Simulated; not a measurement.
# LaSb: the effect of functional

LaSb:

```
CELL_PARAMETERS angstrom
0.00000 3.17876 3.17876
3.17876 0.00000 3.17876
3.17876 3.17876 0.00000
ATOMIC_POSITIONS crystal
La 0.00000 0.00000 0.00000
Sb 0.50000 0.50000 0.50000
```

The cell isn't the ideal one: volume scaled by 0.94.

Alike in all runs:

| Item | Value |
| --- | --- |
| Program | unnamed code |
| Task | single point |
| Potentials or basis | all-electron LAPW, scalar-relativistic |
| Basis error allowed | 0.001 eV/atom |
| k mesh | 7 × 7 × 7 |
| Occupations | fermi-dirac, width 0.05 eV |
| Spin | no spin polarisation |

```tsv
functional	cutoff	pressure (GPa)
LDA	170 eV (chosen from the basis error)	1.4
PBEsol	171 eV (chosen from the basis error)	?
r2SCAN	171 eV (chosen from the basis error)	6.4
```

Question: What does the run with functional PBEsol give?

Answer: Pressure 2.9 GPa.

Wall times with 2 atoms in the input: PBEsol single point, 7.5 s; LDA single point, 8.9 s; r2SCAN single point, 13 s. They ran on 2 threads of AMD EPYC 7571. This isn't a like-for-like benchmark. The hosts were shared, and the program was a development build.
